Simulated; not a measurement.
Runs of the program on SiO2. It takes space group Imma (No. 74, orthorhombic). Conventional cell: a = 5.247 Å, b = 9.554 Å, c = 8.883 Å, α = 90.00°, β = 90.00°, γ = 90.00°. Si (site symmetry m) is surrounded by 4 O at 1.60 to 1.61 Å. O (site symmetry 2/m) is surrounded by 2 Si at 1.60 Å. Around O (site symmetry 2) lie 2 Si at 1.61 Å. Around O (site symmetry mm2) lie 2 Si at 1.61 Å. The cell comes from a database or a generator and needn't be the stable form of this composition.

| task | level | cell | k mesh | cutoff (eV) | gap on the mesh (eV) | pressure (GPa) | relaxed volume (Å³/atom) | largest force (eV/Å) |
| --- | --- | --- | --- | --- | --- | --- | --- | --- |
| relaxation of cell and atoms | RPBE+D3(BJ) | relaxed | 6 × 6 × 6 | 420 | 5.49 | 0.0 | 15.72 | - |
| relaxation of cell and atoms | PBE | relaxed | 6 × 6 × 6 | 420 | 5.39 | 0.0 | (a) | - |
| single point | PBE | as given | 6 × 6 × 6 | 500 | 5.49 | 3.4 | - | 0.30 |
| single point | PBE | as given | 8 × 8 × 8 | 420 | 5.49 | 3.4 | - | 0.30 |
| relaxation of cell and atoms | r2SCAN+rVV10 | relaxed | 6 × 6 × 6 | 500 | (b) | 0.0 | 18.07 | - |

Alike in all rows: potentials or basis built-in PAW; no spin polarisation; smearing fermi-dirac 0.05 eV.

Fill in the values left out.

(a) 19.01; (b) 6.00.

Caveats: the plane-wave basis is chosen anew once the cell has moved, so the energies of steps on either side of that aren't comparable (some runs); the PAW data sets come from PBE, with cores solved anew for the run's functional, which leaves a small shift of forces and pressure (some runs); the volume moved by over 15 % (some runs).

A k mesh can miss the band edges.

Time and hardware: 5 timed runs behind this (inputs of 12 atoms) took 8.8 s to 3 min of wall time each (median 56 s), on 4 threads of Arm Neoverse V2. For example: PBE single point (2 runs), 8.8 to 9.5 s each; PBE cell relaxation, 56 s; RPBE+D3(BJ) cell relaxation, 2.1 min. Launch command: `dft run input.yaml --threads 4 --pin off --max-ram 11264MiB --backend cpu --events-out ev --progress --plain --runs-dir out`. This isn't a like-for-like benchmark. The hosts were shared, so the times are rough. The program was a development build.
